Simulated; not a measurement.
**BaAlGe: checking dH/dP = V**

All numbers below come from an electronic-structure code, DFT PBE, scalar-relativistic, plane waves, PAW. (420 eV cutoff, 12×12×8 k-mesh, Gaussian smearing of 0.10 eV, no spin polarisation)

Starting point, cell and atoms relaxed:

```xyz
3
Lattice="4.3823 0.0000 0.0000 -2.1912 3.7952 0.0000 0.0000 0.0000 5.1737" Properties=species:S:1:pos:R:3 pbc="T T T"
Ba    0.0000    0.0000    0.0000
Al    2.1912    1.2651    2.5869
Ge    0.0000    2.5301    2.5869
```

Cell and atoms were relaxed at each target pressure within the start's symmetry (P-6m2), at zero temperature; other phases can be more stable under pressure. H = E + PV with P the target; E is the free energy at the smearing used, whose derivative the pressure is, per atom and counted from zero pressure. The mesh named is that at zero pressure; some other pressures ran on another.

```
P (GPa) V (Å³/atom) E − E0 (meV) H − H0 (meV)
      0       28.682           0.0           0.0
      3       26.984          15.1         520.3
      8       24.990          81.4        1329.2
     15       23.027         219.9        2375.7
     30       20.084         622.1        4382.7
```

Task: Thermodynamics gives dH/dP = V along a relaxed path. Integrate V over P by the trapezoid rule and compare with the computed enthalpies.

Result: With 1 eV/Å³ = 160.22 GPa, each step adds the mean volume times ΔP / 160.22:
```tsv
P (GPa)	∫V dP (meV)	H − H0 (meV)	difference (meV)
3	521.2	520.3	0.8
8	1332.2	1329.2	3.0
15	2381.1	2375.7	5.4
30	4399.2	4382.7	16.5
```

V(P) curves upward, so the trapezoid rule runs high; integrating a smooth curve through the same points puts that excess at about 13.4 meV at 30 GPa, against the 16.5 meV found. What is left comes from the shape of V(P) between points this far apart, and from the mesh, the smearing and the stress tolerance.

Task: At 30 GPa, how much of the enthalpy change is stored energy and how much is the PV term?

Result: E rises by 622 meV/atom and PV is 30 × 20.084 / 160.22 = 3761 meV/atom, so PV makes 86 % of ΔH. So between rival structures at high pressure a small difference in volume can outweigh the difference in energy: 1 % of this volume is worth 37.6 meV/atom at this pressure.

Task: What bulk modulus do the lowest pressures give, and how is the compression shared among the axes?

Result: From the pressures that the runs reached, -3.00 GPa (31.314 Å³) and 3.00 GPa (26.984 Å³), B = −ΔP/Δln V = 6.00 / 0.1488 = 40 GPa, a mean over that range. The linear compressibilities −Δln(length)/ΔP are 6.55 along a, 6.55 along b, 11.74 along c (in TPa⁻¹). With fixed angles they add up to 1/B: 24.83 against 24.83. Softest: c, at 47 % of the volume change per axis.

Time and hardware: 6 of the runs behind this (inputs of 3 atoms) took 64 s to 1.9 min of wall time each (median 76 s), on one thread (processor not recorded). Of these: PBE cell relaxation, 67 s. The program was a development build.
